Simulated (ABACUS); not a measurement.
# TaC (Fm-3m) in ABACUS: further runs

One crystal, TaC, is run at these levels: PBE; tasks: equation of state.

Program: ABACUS 3.10.1. These are calculated values, not measurements. Logs are shortened: lines on timing, memory, paths and dates and some standing lists are left out, and cuts for length are marked.

### Step 1. The crystal as given

The structure is cubic, space group Fm-3m (No. 225). The conventional cell has a = 4.446 Å, b = 4.446 Å, c = 4.446 Å, α = 90.00°, β = 90.00°, γ = 90.00°. Ta (site symmetry m-3m) has 6 C at 2.22 Å as nearest neighbours. Around C (site symmetry m-3m) lie 6 Ta at 2.22 Å.

### Step 2. Equation of state, PBE, 10.33 Å³/atom (volume scaled by 0.94)

The input, INPUT:

```
INPUT_PARAMETERS
suffix              TaC
calculation         scf
basis_type          lcao
pseudo_dir          ./
orbital_dir         ./
symmetry            1
dft_functional      pbe
ecutwfc             100
pseudo_rcut         10
nspin               1
nbands              13
ks_solver           genelpa
smearing_method     fd
smearing_sigma      0.00367493
scf_thr             1e-07
scf_nmax            100
mixing_type         broyden
mixing_beta         0.7
cal_force           1
cal_stress          1
out_mul             1
```

The input, STRU:

```
ATOMIC_SPECIES
Ta 180.9479 Ta.upf
C 12.0110 C.upf

NUMERICAL_ORBITAL
Ta_confined-atom_7au_3s2p2d1f.orb
C_confined-atom_6au_2s2p1d.orb

LATTICE_CONSTANT
1.8897261246

LATTICE_VECTORS
0.0000000000 2.1776199197 2.1776199197
2.1776199197 0.0000000000 2.1776199197
2.1776199197 2.1776199197 0.0000000000

ATOMIC_POSITIONS
Direct

Ta
0.0
1
0.0000000000 0.0000000000 0.0000000000 1 1 1

C
0.0
1
0.5000000000 0.5000000000 0.5000000000 1 1 1
```

The input, KPT:

```
K_POINTS
0
Gamma
10 10 10 0 0 0
```

Potentials or basis: PseudoDojo NC SR 0.4.1 PBE standard, DZP LCAO (the cutoffs set its grid).

Started as:

```console
> OMP_NUM_THREADS=1 mpirun -np 4 abacus > log
```

running log:

```text
ABACUS v3.10.1

               Atomic-orbital Based Ab-initio Computation at UStc

 ------------------------------------------------------------------------------------

 READING GENERAL INFORMATION
                           global_out_dir = OUT.TaC/
                           global_in_card = INPUT
                               pseudo_dir = ./
                              orbital_dir = ./
                                    DSIZE = 4
                                    GSIZE = 1

 READING UNITCELL INFORMATION
                                    ntype = 2
                  lattice constant (Bohr) = 1.88973
              lattice constant (Angstrom) = 1

 READING ATOM TYPE 1
                               atom label = Ta
                      L=0, number of zeta = 3
                      L=1, number of zeta = 2
                      L=2, number of zeta = 2
                      L=3, number of zeta = 1
             number of atom for this type = 1

 READING ATOM TYPE 2
                               atom label = C
                      L=0, number of zeta = 2
                      L=1, number of zeta = 2
                      L=2, number of zeta = 1
             number of atom for this type = 1

                        TOTAL ATOM NUMBER = 2
DIRECT COORDINATES
    atom                   x                   y                   z     mag                  vx                  vy                  vz
taud_Ta1            0.0000000000        0.0000000000        0.0000000000  0.0000        0.0000000000        0.0000000000        0.0000000000
taud_C1            0.5000000000        0.5000000000        0.5000000000  0.0000        0.0000000000        0.0000000000        0.0000000000

                          Volume (Bohr^3) = 139.371
                             Volume (A^3) = 20.6526

 Lattice vectors: (Cartesian coordinate: in unit of a_0)
                   +0            +2.17762            +2.17762
             +2.17762                  +0            +2.17762
             +2.17762            +2.17762                  +0
 Reciprocal vectors: (Cartesian coordinate: in unit of 2 pi/a_0)
            -0.229608           +0.229608           +0.229608
            +0.229608           -0.229608           +0.229608
            +0.229608           +0.229608           -0.229608
 The esolver type has been set to : ksdft_lcao

                PAO radial cut off (Bohr) = 10

 Read in pseudopotential file is Ta.upf
                     pseudopotential type = NC
          exchange-correlation functional = PBE
                 nonlocal core correction = 1
                        valence electrons = 13
[... 203 lines left out ...]
                                  max_tau = [ 19.6, 19.6, 19.6 ]
                                BoxNumber = [ 9, 9, 9 ]

 SETUP EXTENDED REAL SPACE GRID FOR GRID INTEGRATION
                          real space grid = [ 40, 40, 40 ]
                 big cell numbers in grid = [ 8, 8, 8 ]
             meshcell numbers in big cell = [ 5, 5, 5 ]
                        extended fft grid = [ 12, 12, 12 ]
                dimension of extened grid = [ 33, 33, 33 ]
                            UnitCellTotal = 125
              Atom number in sub-FFT-grid = 2
    Local orbitals number in sub-FFT-grid = 39
                                ParaV.nnr = 35548
                                 init_chg = atomic

 LCAO ALGORITHM --------------- ION=   1  ELEC=   1--------------------------------

 Density error is 0.139255855562
----------------------------------------------------------
     Energy           Rydberg                 eV
----------------------------------------------------------
 E_KohnSham     -142.0889266849      -1933.2190256194
 E_Harris       -143.8901780272      -1957.7263074047
 E_Fermi        1.5843126702         21.5556797288
----------------------------------------------------------
[... 80 lines left out ...]
 Density error is 1.85700397412e-08
----------------------------------------------------------
     Energy           Rydberg                 eV
----------------------------------------------------------
 E_KohnSham     -142.3232973298      -1936.4078018328
 E_KS(sigma->0) -142.3232213013      -1936.4067674131
 E_Harris       -142.3232970315      -1936.4077977747
 E_band         -3.1423240811        -42.7535124654
 E_one_elec     -4.9921764929        -67.9220457253
 E_Hartree      13.6235238244        185.3575508507
 E_xc           -34.1249530274       -464.2938051556
 E_Ewald        -116.8295395770      -1589.5474329632
 E_entropy(-TS) -0.0001520568        -0.0020688394
 E_descf        0.0000000000         0.0000000000
 E_exx          0.0000000000         0.0000000000
 E_Fermi        1.5681061567         21.3351787994
----------------------------------------------------------

 charge density convergence is achieved
 final etot is -1936.4078018 eV
 EFERMI = 21.335178799 eV

 STATE ENERGY(eV) AND OCCUPATIONS    NSPIN == 1
 1/47 kpoint (Cartesian) = 0.0000 0.0000 0.0000 (599 pws)
       1       -47.2832     0.00200000
       2       -13.5001     0.00200000
       3       -13.5001     0.00200000
       4       -13.5001     0.00200000
       5        6.11486     0.00200000
       6        19.9392     0.00200000
       7        19.9392     0.00200000
       8        19.9392     0.00200000
       9        20.8312     0.00199992
      10        20.8312     0.00199992
      11        20.8312     0.00199992
      12        22.1357    2.22648e-10
      13        22.1357    2.22648e-10
[... 61 lines left out ...]
 6/47 kpoint (Cartesian) = 0.11480 0.11480 0.11480 (578 pws)
       1       -47.2186     0.00800000
       2       -14.4178     0.00800000
       3       -13.5947     0.00800000
       4       -13.5947     0.00800000
       5        11.0190     0.00800000
       6        12.1867     0.00800000
       7        15.5179     0.00800000
       8        15.5179     0.00800000
       9        24.4326    9.97729e-30
      10        24.4326    9.97729e-30
      11        25.5752    1.18697e-39
      12        26.9883    6.31927e-52
      13        32.2748        0.00000

[... levels at 41 further k points ...]

 correction force for each atom along direction 1 is 1.28236e-14
 correction force for each atom along direction 2 is 1.01245e-15
 correction force for each atom along direction 3 is 2.92747e-14
------------------------------------------------------------------------------------------
 TOTAL-FORCE (eV/Angstrom)
------------------------------------------------------------------------------------------
                       Ta1         0.0000000000         0.0000000000         0.0000000000
                        C1         0.0000000000         0.0000000000         0.0000000000
------------------------------------------------------------------------------------------

----------------------------------------------------------------
 TOTAL-STRESS (KBAR)
----------------------------------------------------------------
       323.9621329157         0.0000000000         0.0000000000
         0.0000000000       323.9621329157        -0.0000000000
        -0.0000000000         0.0000000000       323.9621329157
----------------------------------------------------------------
 TOTAL-PRESSURE: 323.962133 KBAR

 --------------------------------------------
 !FINAL_ETOT_IS -1936.4078018328484632 eV
 --------------------------------------------
```

stdout:

```text
ABACUS v3.10.1

               Atomic-orbital Based Ab-initio Computation at UStc

%%%%%%%%%%%%%%%%%%%%%%%%%%%%%%%%%%%%%%%%%%%%%%%%%%%%%%%%%%%%%%%%%%%%%%%%%%%%%%%%%%%%%%%%%%%%%%%%%%%%%%%%%
 Warning: the number of valence electrons in pseudopotential > 5 for Ta: [Xe] 4f14 5d3 6s2
[... 35 lines left out ...]
 TOTAL-STRESS (KBAR)
----------------------------------------------------------------
       323.9621329157         0.0000000000         0.0000000000
         0.0000000000       323.9621329157        -0.0000000000
        -0.0000000000         0.0000000000       323.9621329157
----------------------------------------------------------------
 TOTAL-PRESSURE: 323.962133 KBAR
```

Run time: 6 s. Hardware: 4 MPI ranks of AMD EPYC 7B13 (Zen 3), shared host; peak memory 0.44 GiB.

Results:

| Quantity | Value |
| --- | --- |
| Free energy | -1936.4078 eV |
| Pressure | 32.4 GPa |
| Band gap on the k mesh | none (metal or under the smearing width) |
| Mulliken charges | Ta +0.76; C -0.76 e |

Caveat: the atomic orbitals were generated for these runs and aren't a published set; Mulliken charges move with the basis; the basis of atomic orbitals isn't converged, which shifts pressures, moduli and gaps.

### Step 3. Equation of state, PBE, 10.55 Å³/atom (volume scaled by 0.96)

INPUT is that of step 2.

STRU: that of step 2 with these lines changed.

```diff
@@ -12,5 +12,5 @@
 LATTICE_VECTORS
-0.0000000000 2.1776199197 2.1776199197
-2.1776199197 0.0000000000 2.1776199197
-2.1776199197 2.1776199197 0.0000000000
+0.0000000000 2.1929557765 2.1929557765
+2.1929557765 0.0000000000 2.1929557765
+2.1929557765 2.1929557765 0.0000000000
```

KPT is that of step 2.

Potentials or basis: PseudoDojo NC SR 0.4.1 PBE standard, DZP LCAO (the cutoffs set its grid).

Started as:

```console
> OMP_NUM_THREADS=1 mpirun -np 4 abacus > log
```

It took 5.6 s on 4 MPI ranks of AMD EPYC 7B13 (Zen 3), shared host; peak memory 0.44 GiB.

It converged, with:

```yaml
Free_energy: -1936.4839 eV
Pressure: 23.2 GPa
Band_gap_on_the_k_mesh: none (metal or under the smearing width)
Mulliken_charges: Ta +0.74; C -0.74 e
```

Caveat: the atomic orbitals were generated for these runs and aren't a published set; Mulliken charges move with the basis; the basis of atomic orbitals isn't converged, which shifts pressures, moduli and gaps.

### Step 4. Equation of state, PBE, 10.77 Å³/atom (volume scaled by 0.98)

INPUT is that of step 3.

STRU: that of step 3 with these lines changed.

```diff
@@ -12,5 +12,5 @@
 LATTICE_VECTORS
-0.0000000000 2.1929557765 2.1929557765
-2.1929557765 0.0000000000 2.1929557765
-2.1929557765 2.1929557765 0.0000000000
+0.0000000000 2.2080800874 2.2080800874
+2.2080800874 0.0000000000 2.2080800874
+2.2080800874 2.2080800874 0.0000000000
```

KPT is that of step 3.

Started as:

```console
> OMP_NUM_THREADS=1 mpirun -np 4 abacus > log
```

It took 5.9 s on 4 MPI ranks of AMD EPYC 7B13 (Zen 3), shared host; peak memory 0.4 GiB.

The run converged. Its results:

| Quantity | Value |
| --- | --- |
| Free energy | -1936.5360 eV |
| Pressure | 15.0 GPa |
| Band gap on the k mesh | none (metal or under the smearing width) |
| Mulliken charges | Ta +0.73; C -0.73 e |

Caveat: the atomic orbitals were generated for these runs and aren't a published set; Mulliken charges move with the basis; the basis of atomic orbitals isn't converged, which shifts pressures, moduli and gaps.

### Step 5. Equation of state, PBE, 10.99 Å³/atom

INPUT is that of step 4.

STRU: that of step 4 with these lines changed.

```diff
@@ -12,5 +12,5 @@
 LATTICE_VECTORS
-0.0000000000 2.2080800874 2.2080800874
-2.2080800874 0.0000000000 2.2080800874
-2.2080800874 2.2080800874 0.0000000000
+0.0000000000 2.2230000000 2.2230000000
+2.2230000000 0.0000000000 2.2230000000
+2.2230000000 2.2230000000 0.0000000000
```

KPT is that of step 4.

Started as:

```console
> OMP_NUM_THREADS=1 mpirun -np 4 abacus > log
```

It took 5.8 s on 4 MPI ranks of AMD EPYC 7B13 (Zen 3), shared host; peak memory 0.44 GiB.

Results (log left out):

| Quantity | Value |
| --- | --- |
| Free energy | -1936.5666 eV |
| Pressure | 7.5 GPa |
| Band gap on the k mesh | none (metal or under the smearing width) |
| Mulliken charges | Ta +0.71; C -0.71 e |

Caveat: the atomic orbitals were generated for these runs and aren't a published set; Mulliken charges move with the basis; the basis of atomic orbitals isn't converged, which shifts pressures, moduli and gaps.

### Step 6. Equation of state, PBE, 11.21 Å³/atom (volume scaled by 1.02)

INPUT is that of step 5.

STRU: that of step 5 with these lines changed.

```diff
@@ -12,5 +12,5 @@
 LATTICE_VECTORS
-0.0000000000 2.2230000000 2.2230000000
-2.2230000000 0.0000000000 2.2230000000
-2.2230000000 2.2230000000 0.0000000000
+0.0000000000 2.2377222834 2.2377222834
+2.2377222834 0.0000000000 2.2377222834
+2.2377222834 2.2377222834 0.0000000000
```

KPT is that of step 5.

Potentials or basis: PseudoDojo NC SR 0.4.1 PBE standard, DZP LCAO (the cutoffs set its grid).

Started as:

```console
> OMP_NUM_THREADS=1 mpirun -np 4 abacus > log
```

Run time: 5.5 s. Hardware: 4 MPI ranks of AMD EPYC 7B13 (Zen 3), shared host; peak memory 0.44 GiB.

The run converged. Its results:

```
Free energy            : -1936.5777 eV
Pressure               : 0.7 GPa
Band gap on the k mesh : none (metal or under the smearing width)
Mulliken charges       : Ta +0.70; C -0.70 e
```

Caveat: the atomic orbitals were generated for these runs and aren't a published set; Mulliken charges move with the basis; the basis of atomic orbitals isn't converged, which shifts pressures, moduli and gaps.

### Step 7. Equation of state, PBE, 11.42 Å³/atom (volume scaled by 1.04)

INPUT is that of step 6.

STRU: that of step 6 with these lines changed.

```diff
@@ -12,5 +12,5 @@
 LATTICE_VECTORS
-0.0000000000 2.2377222834 2.2377222834
-2.2377222834 0.0000000000 2.2377222834
-2.2377222834 2.2377222834 0.0000000000
+0.0000000000 2.2522533547 2.2522533547
+2.2522533547 0.0000000000 2.2522533547
+2.2522533547 2.2522533547 0.0000000000
```

KPT is that of step 6.

Started as:

```console
> OMP_NUM_THREADS=1 mpirun -np 4 abacus > log
```

It took 5.4 s on 4 MPI ranks of AMD EPYC 7B13 (Zen 3), shared host; peak memory 0.44 GiB.

It converged, with:

```yaml
Free_energy: -1936.5712 eV
Pressure: -5.3 GPa
Band_gap_on_the_k_mesh: none (metal or under the smearing width)
Mulliken_charges: Ta +0.69; C -0.69 e
```

Caveat: the atomic orbitals were generated for these runs and aren't a published set; Mulliken charges move with the basis; the basis of atomic orbitals isn't converged, which shifts pressures, moduli and gaps.

### Step 8. Equation of state, PBE, 11.64 Å³/atom (volume scaled by 1.06)

INPUT is that of step 7.

STRU: that of step 7 with these lines changed.

```diff
@@ -12,5 +12,5 @@
 LATTICE_VECTORS
-0.0000000000 2.2522533547 2.2522533547
-2.2522533547 0.0000000000 2.2522533547
-2.2522533547 2.2522533547 0.0000000000
+0.0000000000 2.2665993042 2.2665993042
+2.2665993042 0.0000000000 2.2665993042
+2.2665993042 2.2665993042 0.0000000000
```

KPT is that of step 7.

Started as:

```console
> OMP_NUM_THREADS=1 mpirun -np 4 abacus > log
```

Run time: 5.2 s. Hardware: 4 MPI ranks of AMD EPYC 7B13 (Zen 3), shared host; peak memory 0.44 GiB.

It converged, with:

```
Free energy            : -1936.5489 eV
Pressure               : -10.8 GPa
Band gap on the k mesh : none (metal or under the smearing width)
Mulliken charges       : Ta +0.67; C -0.67 e
```

Caveat: the atomic orbitals were generated for these runs and aren't a published set; Mulliken charges move with the basis; the basis of atomic orbitals isn't converged, which shifts pressures, moduli and gaps.

### Step 9. Equation of state, PBE

Potentials or basis: PseudoDojo NC SR 0.4.1 PBE standard, DZP LCAO (the cutoffs set its grid).

No new run: the results of the series are fitted here.

Results:

* Equilibrium volume: 11.23 Å³/atom
* Bulk modulus: 323 GPa
* Pressure derivative of the bulk modulus: 4.2

Energy against volume, from the lowest point:
```tsv
volume (Å³/atom)	energy (meV/atom)
10.326	84.94
10.546	46.90
10.766	20.83
10.985	5.53
11.205	0.00
11.425	3.22
11.645	14.37
```

Caveat: the atomic orbitals were generated for these runs and aren't a published set; the basis of atomic orbitals isn't converged, which shifts pressures, moduli and gaps.
